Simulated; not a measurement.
Crystal: HgS.

```xyz
2
Lattice="0.0000 2.7908 2.7908 2.7908 0.0000 2.7908 2.7908 2.7908 0.0000" Properties=species:S:1:pos:R:3 pbc="T T T"
Hg    0.0000    0.0000    0.0000
S     2.7908    2.7908    2.7908
```

Measurements of this composition are mostly on another form, of space group No. 152.

- Program: an electronic-structure code
- Task: relaxation of cell and atoms
- Functional: HSE03
- Potentials or basis: built-in PAW
- Cutoff: 420 eV (not typed: the program's choice for these potentials)
- k mesh: 4 × 4 × 4
- Occupations: fermi-dirac, width 0.05 eV
- Spin: no spin polarisation

At the start: volume 21.74 Å³/atom.

Problem. Where does the relaxation end?

Solution. It ends after 5 steps and the volume is 21.11 Å³/atom (-2.9 %); space group Fm-3m (No. 225, to 0.05 Å).

Step by step:
```tsv
step	energy change (eV)	largest force (eV/Å)	volume (Å³)
1	0.0000	0.0000	43.47
2	-0.0043	0.0000	41.28
3	-0.0089	0.0000	42.27
4	-0.0090	0.0000	42.21
5	-0.0084	0.0000	42.21
```

Final structure:
```cif
data_structure
_symmetry_space_group_name_H-M 'P 1'
_symmetry_Int_Tables_number 1
_cell_length_a 3.9083
_cell_length_b 3.9083
_cell_length_c 3.9083
_cell_angle_alpha 60.000
_cell_angle_beta 60.000
_cell_angle_gamma 60.000
_cell_volume 42.21
loop_
_atom_site_label
_atom_site_type_symbol
_atom_site_fract_x
_atom_site_fract_y
_atom_site_fract_z
_atom_site_occupancy
Hg1 Hg 0.00000 0.00000 0.00000 1
S1 S 0.50000 0.50000 0.50000 1
```

Caveat: the k mesh is coarse (spacing up to 0.49 Å⁻¹), so the values aren't converged, least of all with exact exchange; the plane-wave basis is chosen anew once the cell has moved, so the energies of steps on either side of that aren't comparable; the PAW data sets come from PBE, with cores solved anew for the run's functional, which leaves a small shift of forces and pressure.

Run time: the HSE03 cell relaxation behind this (2 atoms in its input) took 28 s of wall time on 2 threads of Arm Neoverse V1, with a peak memory of 0.64 GiB. The command was `dft run input.yaml --threads 2 --pin off --max-ram 5632MiB --backend cpu --events-out ev --progress --plain --runs-dir out`. The host was shared, and the program was a development build.
